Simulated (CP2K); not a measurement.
GaAs:

```
As Ga
1.0
     2.67506    0.00000    0.00000
     0.00000    5.26948    0.00000
     0.00000    0.00000    2.82210
As Ga
1 1
Direct
  0.00000 0.00000 0.00061
  0.00000 0.50000 0.64939
```

Measurements of this composition are mostly on another form, of space group No. 216.

Program: CP2K 2026.2. Alike in all runs: task band structure; potentials or basis POTENTIAL_UZH As GTH-PBE-q5, Ga GTH-PBE-q13; TZVP-MOLOPT-PBE-GTH basis; no spin polarisation; cell as given; k mesh 10 × 5 × 9; smearing fermi-dirac 0.05 eV.

Q: Order these runs on this cell by their pressure, lowest first.
A. level PBE
B. level BEEF-vdW; cutoff of the non-local correlation (Ry) 300
C. level BLYP
D. level PBEsol

A: D (-2.3 GPa), A (0.4 GPa), B (2.0 GPa), C (6.2 GPa).

Caveats: the basis of atomic orbitals isn't converged, which shifts pressures, moduli and gaps; the potentials were made for another functional, which shifts forces and pressure (some runs).

Wall time of the runs with 2 atoms in the input: PBE band structure, 30 s; PBEsol band structure, 30 s; BLYP band structure, 30 s; BEEF-vdW band structure, 33 s. They ran on one thread of Arm Neoverse V2. This isn't a like-for-like benchmark. The hosts were shared with other jobs.
